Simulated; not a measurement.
MgSe:

```xyz
4
Lattice="4.2215 0.0000 0.0000 -2.1107 3.6559 0.0000 0.0000 0.0000 6.8167" Properties=species:S:1:pos:R:3 pbc="T T T"
Se    0.0000    2.4373    2.5678
Se    2.1107    1.2186    5.9761
Mg    0.0000    2.4373    6.8052
Mg    2.1107    1.2186    3.3969
```

The cell comes from a database or a generator and needn't be the stable form of this composition.

Base run:

```yaml
Program: an electronic-structure code
Functional: PBE
Potentials_or_basis: built-in PAW
Cutoff: "420 eV (not typed: the program's choice for these potentials)"
k_mesh: 7 × 7 × 4
Occupations: fermi-dirac, width 0.05 eV
Spin: no spin polarisation
```

Its results: band gap on the k mesh 2.67 eV, direct; pressure 1.1 GPa; largest force 0.011 eV/Å.

Task: The run is repeated on the same cell with these changes: functional from PBE to r2SCAN; cutoff from 420 eV (not typed: the program's choice for these potentials) to 500 eV (not typed: the program's choice for these potentials). What comes out?

Result: Band gap on the k mesh 3.36 eV, direct; pressure 0.0 GPa; largest force 0.008 eV/Å.

r2SCAN gives the wider gap, since meta-GGAs in the generalised Kohn-Sham scheme recover part of the derivative discontinuity.

Caveats: the PAW data sets come from PBE, with cores solved anew for the run's functional, which leaves a small shift of forces and pressure (some runs).

Wall times with 4 atoms in the input: PBE band structure, 18 s; r2SCAN band structure, 51 s. They ran on one thread of Intel Xeon at 2.3 GHz. Launch command: `dft run input.yaml --threads 1 --pin off --max-ram 3584MiB --backend cpu --events-out ev --progress --plain --runs-dir out`. This isn't a like-for-like benchmark. The hosts were shared, so the times are rough. The program was a development build.
